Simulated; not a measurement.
Relaxation of SiP₂₂

The calculation used DFT PBE+D3(BJ), scalar-relativistic, plane waves, PAW. Settings: 420 eV cutoff, 4×4×4 k-mesh, shifted by half a step, Gaussian smearing of 0.10 eV, no spin polarisation.

What was changed: Si after trading places with the vacancy, charge +0, atoms relaxed.

In a supercell of 23 atoms the defect feels its periodic images.

Spin polarisation was left out.

Command:

```bash
dft run input.yaml --threads 4 --pin off --max-ram 10240MiB --backend cpu --events-out ev --progress --plain --runs-dir out
```

Input:

```yaml
crystal:
  lattice:
    - [4.9837863878, -5.0957603402, -4.1668625431]
    - [-4.9837863878, 5.0957603402, -4.1668625431]
    - [4.9837863878, 5.0957603402, 4.1668625431]
  atoms:
    - { symbol: Si, position: [0.2140485946, 0.6076682551, 0.3936196606] }
    - { symbol: P, position: [0.7026180721, 0.929571066, 0.5602863272] }
    - { symbol: P, position: [0.8692847388, 0.429571066, 0.2269529939] }
    - { symbol: P, position: [0.5359514054, 0.429571066, 0.8936196606] }
    - { symbol: P, position: [0.0359514054, 0.929571066, 0.8936196606] }
    - { symbol: P, position: [0.3692847388, 0.929571066, 0.2269529939] }
    - { symbol: P, position: [0.3807152612, 0.1076682551, 0.0602863272] }
    - { symbol: P, position: [0.8807152612, 0.6076682551, 0.0602863272] }
    - { symbol: P, position: [0.0473819279, 0.1076682551, 0.7269529939] }
    - { symbol: P, position: [0.7140485946, 0.1076682551, 0.3936196606] }
    - { symbol: P, position: [0.5473819279, 0.6076682551, 0.7269529939] }
    - { symbol: P, position: [0.6307152612, 0.070428934, 0.7730470061] }
    - { symbol: P, position: [0.1307152612, 0.570428934, 0.7730470061] }
    - { symbol: P, position: [0.2973819279, 0.070428934, 0.4397136728] }
    - { symbol: P, position: [0.9640485946, 0.070428934, 0.1063803394] }
    - { symbol: P, position: [0.4640485946, 0.570428934, 0.1063803394] }
    - { symbol: P, position: [0.7973819279, 0.570428934, 0.4397136728] }
    - { symbol: P, position: [0.4526180721, 0.3923317449, 0.2730470061] }
    - { symbol: P, position: [0.9526180721, 0.8923317449, 0.2730470061] }
    - { symbol: P, position: [0.1192847388, 0.3923317449, 0.9397136728] }
    - { symbol: P, position: [0.7859514054, 0.3923317449, 0.6063803394] }
    - { symbol: P, position: [0.2859514054, 0.8923317449, 0.6063803394] }
    - { symbol: P, position: [0.6192847388, 0.8923317449, 0.9397136728] }
basis:
  ecutwfc: 420
  xc_grid: 2
kpoints:
  mp_grid: { grid: [4, 4, 4], shift: [0.5, 0.5, 0.5] }
hamiltonian:
  xc: pbe
  dispersion: d3bj
scf:
  occupations: { method: gaussian, width: 0.1 }
output:
  forces: true
  stress: false
  eigenvalues: true
  write_density: true
  write_potential: true
  elf: true
  volumetric_format: npy
relax:
  adjacent_minimum: "off"
  f_tol: 0.02
  max_steps: 60
```

F is the free energy.

At step 4 the energy rises: a step can overshoot before the optimiser corrects it.

Steps:

| step | F − F(1) (eV) | largest force component (eV/Å) |
| --- | --- | --- |
| 1 | 0.0000 | 0.930 |
| 2 | -0.1412 | 0.611 |
| 3 | -0.2094 | 0.232 |
| 4 | -0.1537 | 0.351 |
| 5 | -0.2291 | 0.043 |
| 6 | -0.2301 | 0.019 |
| 7 | -0.2310 | 0.026 |
| 8 | -0.2344 | 0.073 |
| 9 | -0.2428 | 0.121 |
| 10 | -0.2633 | 0.189 |
| 11 | -0.3066 | 0.319 |
| 12 | -0.4223 | 0.541 |
| 13 | -0.5390 | 0.456 |
| 14 | -0.6521 | 0.468 |
| 15 | -0.7349 | 0.398 |
| 16 | -0.7586 | 0.236 |
| 17 | -0.7684 | 0.106 |
| 18 | -0.7706 | 0.058 |
| 19 | -0.7717 | 0.008 |
| 20 | -0.7717 | 0.008 |

Relaxed structure:

```xyz
23
Lattice="4.9838 -5.0958 -4.1669 -4.9838 5.0958 -4.1669 4.9838 5.0958 4.1669" Properties=species:S:1:pos:R:3 pbc="T T T"
Si    0.7930    4.6839   -1.0762
P     1.6057    4.0983   -4.4691
P     3.5695   -1.1629   -4.4095
P     4.8369    3.8980   -0.4067
P    -0.0403    9.0514   -0.3300
P    -1.6595    3.9366   -4.4965
P     1.6310   -1.1433   -1.8124
P     1.7356   -1.1975   -5.9152
P     3.2496    3.9319    2.3542
P     4.9671   -1.0023   -1.8425
P     3.0013    3.9315   -1.9098
P     6.6779    1.1950    0.1441
P     1.5087    6.3621    0.3598
P     3.3127    0.9866    0.3197
P     5.0118   -4.0807   -3.8572
P    -0.0844    0.9467   -3.9745
P     3.2908    1.0072   -3.8699
P     1.5610    1.0111   -2.4561
P     1.6742    0.9487   -6.5061
P     3.2605    6.0758    1.6984
P     4.8790    1.1898   -2.2941
P     0.0817    6.3665   -2.5084
P     3.2804    6.1033   -2.4447
```

The run converged. The run took 7.5 min on 4 threads of AMD EPYC 9R45 96-Core Processor (Zen 5), with other jobs on the host, peak memory 1.7 GiB.